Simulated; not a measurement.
Two runs on ZrOs

The cell is COD entry 1523503, as deposited and not checked against the literature; nothing was relaxed. The listed cell was then made from it by scaling, straining or moving an atom.

First run: DFT, PBE, all-electron LAPW, scalar-relativistic.

Command: `dft run input.yaml --threads 1 --pin off --max-ram 2048MiB --backend cpu --events-out ev --progress --plain --runs-dir out` The run took 21 s on 1 thread of Intel(R) Xeon(R) 6975P-C (Granite Rapids), with other jobs on the host, peak memory 0.6 GiB.

```yaml
crystal:
  lattice:
    - [3.3165013123, 0.0, 0.0]
    - [0.0, 3.3165013123, 0.0]
    - [0.0, 0.0, 3.3165013123]
  atoms:
    - { symbol: Zr, position: [0.5, 0.5, 0.5] }
    - { symbol: Os, position: [0.0, 0.0, 0.0] }
kpoints:
  mp_grid: { grid: [13, 13, 13] }
scf:
  occupations: { method: fermi_dirac, width: 0.03 }
hamiltonian:
  xc: pbe
  pseudopotentials: { kind: all_electron, lapw: { basis_error: 0.00025 } }
output:
  forces: true
  stress: true
  eigenvalues: true
```

Result: converged; pressure -6.00 GPa; no gap on the k mesh; 10 SCF iterations.

Spin–orbit coupling is left out, though it moves levels of the heavy atoms by tenths of an eV or more.

The input is then changed:

```diff
@@ -11,4 +11,5 @@
 scf:
   occupations: { method: fermi_dirac, width: 0.03 }
+  lower_state_search: standard
 hamiltonian:
   xc: pbe
```

Predict the outcome of the changed run.

It converged; energy at zero smearing 0.0 meV/atom from the first run; pressure -6.00 GPa; no gap on the k mesh; 10 SCF iterations.
